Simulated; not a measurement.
CaHg: the effect of strain

Crystal: CaHg.

```xyz
2
Lattice="3.9048 0.0000 0.0000 0.0000 3.9048 0.0000 0.0000 0.0000 3.7547" Properties=species:S:1:pos:R:3 pbc="T T T"
Hg    1.9524    1.9524    1.8773
Ca    0.0000    0.0000    0.0000
```

The cell comes from a database or a generator and needn't be the stable form of this composition.

The cell isn't the ideal one: strained by +4 %.

Alike in all runs:

| Property | Result |
| --- | --- |
| Program | unnamed code |
| Task | relaxation of the atoms |
| Functional | PBE |
| Potentials or basis | built-in PAW |
| Cutoff | 420 eV (not typed: the program's choice for these potentials) |
| k mesh | 7 × 7 × 7 |
| Occupations | fermi-dirac, width 0.05 eV |
| Spin | no spin polarisation |

Each run relaxes the cell or the atoms first.

```csv
strain,pressure (GPa)
0.04,-1.4
0,?
0.01,0.6
```

Question: What does the run with strain 0 give?

Answer: Pressure 1.4 GPa.

Caveats: the relaxation stopped at its first step, so nothing moved; the thresholds are loose for stress.

Time and hardware: 3 timed runs behind this (PBE relaxation; inputs of 2 atoms) took 1.2 to 1.5 s of wall time each, on 2 threads of Intel Xeon at 2.7 GHz. The hosts were shared with other jobs. The program was a development build.
